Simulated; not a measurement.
**HfSi2: a trial structure relaxed**

Where does HfSi2 go from the start given, structure reported for this formula (Cmcm, No. 63)?

Method: DFT r2SCAN, scalar-relativistic, plane waves, PAW.

**1. The system as given**

It takes space group Cmcm (No. 63, orthorhombic). The conventional cell has a = 3.672 Å, b = 14.570 Å, c = 3.641 Å, α = 90.00°, β = 90.00°, γ = 90.00°. Hf (site symmetry m2m) is surrounded by 10 Si at 2.67 to 3.02 Å. Si (site symmetry m2m) has 2 Si at 2.50 Å and 6 Hf at 2.67 to 3.02 Å as nearest neighbours. Around Si (site symmetry m2m) lie 4 Si at 2.59 Å and 4 Hf at 2.78 to 2.79 Å.

Structure file:

```xyz
6
Lattice="1.8360 -7.2850 0.0000 1.8360 7.2850 0.0000 0.0000 0.0000 3.6410" Properties=species:S:1:pos:R:3 pbc="T T T"
Hf    1.8360   -5.7406    2.7308
Hf    1.8360    5.7406    0.9103
Si    1.8360   -0.8596    2.7308
Si    1.8360    0.8596    0.9103
Si    1.8360    3.6425    2.7308
Si    1.8360   -3.6425    0.9103
```

**2. Probe: one point at the start**

Input file input.yaml:

```yaml
crystal:
  lattice:
    - [1.836, -7.285, 0.0]
    - [1.836, 7.285, 0.0]
    - [0.0, 0.0, 3.641]
  atoms:
    - { symbol: Hf, position: [0.894, 0.106, 0.75] }
    - { symbol: Hf, position: [0.106, 0.894, 0.25] }
    - { symbol: Si, position: [0.559, 0.441, 0.75] }
    - { symbol: Si, position: [0.441, 0.559, 0.25] }
    - { symbol: Si, position: [0.25, 0.75, 0.75] }
    - { symbol: Si, position: [0.75, 0.25, 0.25] }
basis:
  ecutwfc: 500
kpoints:
  mp_grid: { grid: [6, 6, 6] }
hamiltonian:
  xc: r2scan
scf:
  occupations: { method: gaussian, width: 0.1 }
  lower_state_search: "off"
output:
  forces: true
  stress: true
  eigenvalues: true
```

Run with:

```sh
dft run input.yaml --threads 1 --pin off --max-ram 3072MiB --backend cpu --events-out ev --progress --plain --runs-dir out
```

What it wrote, cut to the lines that bear on the results:

```text
[...]
SCF converged after 8 iterations
Free energy (F): -34025.683480 eV
[...]
E sigma→0 (E₀):  -34025.679858 eV
Entropy (-TS):   -0.007243 eV (-1.207 meV/atom)
Fermi energy:    15.753640 eV
[...]
--- Forces (eV/Å), atoms counted from 1 ---
  atom   1  Hf     0.00000000    -0.10628624     0.00000000
  atom   2  Hf     0.00000000     0.10628624     0.00000000
  atom   3  Si     0.00000000     0.83896729     0.00000000
  atom   4  Si     0.00000000    -0.83896729     0.00000000
  atom   5  Si     0.00000000    -0.01319295     0.00000000
  atom   6  Si     0.00000000     0.01319295     0.00000000
[...]
--- Stress (GPa, compression-positive) ---
        1.058881       0.000000       0.000000
        0.000000      -1.942432       0.000000
        0.000000       0.000000      -1.077659
  P = ⅓ Tr σ = -0.6537 GPa (-6.537 kbar)
--- Band table (eV; the first three rows and the last of 52) ---
[...]
```

It took 28 s on 1 thread of Arm Neoverse V2, shared host; peak memory 0.65 GiB.

The probe gives pressure -0.7 GPa, largest force 0.84 eV/Å, gap on this mesh none (metal). Stress or forces are large, so a loose relaxation on a coarse mesh comes first.

(Continued in part 2 of 3.)
